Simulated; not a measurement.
Structure: HfS2 (CdI2 type), at its r2SCAN+rVV10 minimum. The symmetry is P-3m1 (No. 164, trigonal); a = 3.630 Å, c = 5.878 Å in the conventional setting, 22.36 Å³ an atom. Hf has 6 S at 2.54 Å; S has 3 Hf at 2.54 Å.

The questions ask for values computed with an electronic-structure code on this geometry. No magnetic order and no zero-point or thermal motion.

Given (12×12×4 mesh): PBE gives an indirect gap of 1.03 eV, from Γ–M (0.17 of the way from Γ) to L; the least direct gap is 1.89 eV at k = (0, 1/4, 1/4).

Q: Estimate the gap with PBE+SOC on 12×12×4.

A: The PBE+SOC gap is indirect, 1.02 eV (k = (-0.083, 0.003, 0.003) to L), below the direct gap of 1.88 eV at Γ. The gap differs by -0.01 eV from PBE's.

Q: What does r2SCAN give for the gap (12×12×4 mesh)?

A: With r2SCAN the valence top lies at k = (-0.083, 0.003, 0.003) and the conduction bottom at L, 1.34 eV higher; the smallest vertical gap, at k = (0, 1/4, 1/4), is 2.24 eV. The gap differs by +0.31 eV from PBE's.

Q: Estimate the gap with HSE06 on 6×6×4.

A: With HSE06 the valence top lies at k = (-0.083, 0.003, 0.003) and the conduction bottom at L, 1.85 eV higher; the smallest vertical gap, at k = (0, 1/4, 1/4), is 2.82 eV. The gap differs by +0.82 eV from PBE's.

Q: Estimate the gap with PBE0 on 6×6×4.

A: With PBE0 the valence top lies at k = (-0.083, 0.003, 0.003) and the conduction bottom at L, 2.54 eV higher; the smallest vertical gap, at k = (0, 1/4, 1/4), is 3.52 eV. The gap differs by +1.51 eV from PBE's.

Q: What does G0W0@PBE with 200 empty bands, a screening cutoff of 120 eV and a 6×6×2 mesh give?

A: 1.90 eV (the shift on the mesh added to PBE's least gap). The quasiparticle gap on this mesh is 1.90 eV (Γ to L), against 1.03 eV from PBE: +0.87 eV. Renormalisation factors Z lie between 0.70 and 0.76. G0W0 values are finite-basis, finite-mesh values.

Q: What are ε∞ and the Born charges with r2SCAN?

A: The clamped-ion dielectric constant comes out as 8.82 along x and y, 4.81 along z. Born charges, averaged over directions: Hf +4.97, S -2.49 e.

Q: How do the levels compare, in gap and in cost?

A: Taking G0W0@PBE (200 empty bands, 120 eV, 6×6×2), 1.90 eV, as the yardstick (a computed one, not at the basis limit), HSE06 comes nearest, -0.05 eV off, at about 11 times r2SCAN's cost; G0W0 itself took about 10 times r2SCAN's cost. The others: r2SCAN -0.56, PBE0 +0.64, PBE -0.87 eV. The yardstick's own error is a tenth of an eV or more. r2SCAN covers 39 % of the step from PBE to HSE06, while HSE06 needs about 11 times r2SCAN's cost (on a coarser mesh). For gaps to 0.1 eV, spin-orbit coupling (up to 0.02 eV here) can be left out. Among these functionals the gap stays indirect.

Q: How do these values compare with experiment?

A:
Calculation and measurement side by side:
- Also reported, of a kind that the calculated least gap can't be set against (optical): 1.96 eV. Source: 1.96 eV (optical gap; optical absorption; literature value in a passing remark in the theory methods; optical absorption gap, lower end of reported range 1.96-2.85 eV; quoted in “Chemical bonding and Born charge in 1T-HfS2”, 2021, arxiv:2104.00478).
- Gap, measured 1.96 eV (indirect): PBE 1.03 (-0.93), PBE+SOC 1.02 (-0.94), r2SCAN 1.34 (-0.62), HSE06 1.85 (-0.11), PBE0 2.54 (+0.58) eV. Source: 1.96 eV (fundamental indirect gap, quoted from earlier experiment; Literature value; other experiments cited in the same table give 1.80 and 1.87 eV; quoted in “Stress-Tuned Optical Transitions in Layered 1T-MX2 (M= Hf, Zr, Sn; X= S, Se) Crystals”, 2022, arxiv:2210.12074).
Measured gaps include zero-point and thermal shifts, optical ones also the exciton binding, and spin-orbit coupling, which only the levels marked +SOC hold. Reports marked as nanostructured, strained, doped, implanted or mixed samples, and transport gaps, were set aside.

Where an edge lies off the special points, it is a point of the mesh or the k point where a search put PBE's edge or least direct gap, reused for the other functionals, whose own edges may lie a little apart.

Coordinates of k points refer to the reciprocal vectors of the primitive cell of the runs.

The meshes of the hybrids are coarse, so their gaps aren't converged to the digits shown.

Time and hardware: 9 timed runs behind this (inputs of 3 atoms) took 4.3 s to 3.5 min of wall time each (median 49 s), on 2 threads (processor not recorded). Among them: PBE band structure, 4.3 s; r2SCAN single point, 8.9 s; r2SCAN+rVV10 relaxation, 49 s; PBE0 single point, 97 s; HSE06 single point, 99 s. Launch command: `dft run input.yaml --threads 2 --pin off --max-ram 2211MiB --backend cpu --events-out ev --progress --plain --runs-dir out`. Each time covers all that its run computed. The program was a development build.
